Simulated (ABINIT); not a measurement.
MgTe:

```
CELL_PARAMETERS angstrom
4.52000 0.00000 0.00000
-2.26000 3.91443 0.00000
0.00000 0.00000 7.33000
ATOMIC_POSITIONS crystal
Te 0.66667 0.33333 0.88500
Te 0.33333 0.66667 0.38500
Mg 0.66667 0.33333 0.50000
Mg 0.33333 0.66667 0.00000
```

Base run:

| Item | Value |
| --- | --- |
| Program | ABINIT 10.8.3 (patched build) |
| Functional | PBEsol |
| Potentials or basis | JTH PAW PBE v2.0 |
| Cutoff | 517 eV |
| k mesh | 7 × 7 × 4 |
| Occupations | fermi-dirac, width 0.05 eV |
| Spin | no spin polarisation |

Its results: band gap on the k mesh 2.44 eV, direct; pressure 1.1 GPa; largest force 0.229 eV/Å.

Q: The run is repeated on the same cell with these changes: functional from PBEsol to PBE. What comes out?

A: Band gap on the k mesh 2.56 eV, direct; pressure 2.3 GPa; largest force 0.236 eV/Å.

PBE binds less tightly than PBEsol, so the same cell stands under more pressure.

Caveats: spin-orbit coupling is left out, which moves the levels of the heavy elements; the PAW data sets were made with another functional, which shifts forces and pressure a little (some runs).

Wall-clock times with 4 atoms in the input: PBE band structure, 2.9 min; PBEsol band structure, 3 min. They ran on one thread of Arm Neoverse V1. Launch command: `abinit run.abi > log 2>&1`. This isn't a like-for-like benchmark. The hosts were shared with other jobs.
